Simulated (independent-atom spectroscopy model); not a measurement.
LuBi₂IO₄: ion backscattering

Material: LuBi₂IO₄, density 9.095 g/cm³ (from a cell in the Crystallography Open Database). Simulated ion backscattering from a thin film (Rutherford cross sections with L'Ecuyer screening, mean atomic weights, no energy loss or resonances); ideal resolution, and atoms about as light as the ion give no peak.

Conditions: 1.5 MeV ⁴He ions, scattering angle 170°.

| energy (keV) | assignment | relative intensity | kinematic factor | cross section (b/sr) |
| --- | --- | --- | --- | --- |
| 544 | O | 1.7 | 0.3625 | 0.132 |
| 1323 | I | 20.6 | 0.8823 | 6.47 |
| 1370 | Lu | 36.7 | 0.9132 | 11.5 |
| 1390 | Bi | 100.0 | 0.9268 | 15.7 |

Question: How do the shares of the listed intensity compare with the atomic fractions?

Answer: Bi: 62.9 % of the intensity, 25.0 % of the atoms; Lu: 23.1 % of the intensity, 12.5 % of the atoms; I: 12.9 % of the intensity, 12.5 % of the atoms; O: 1.1 % of the intensity, 50.0 % of the atoms. The Rutherford cross section grows roughly as Z².
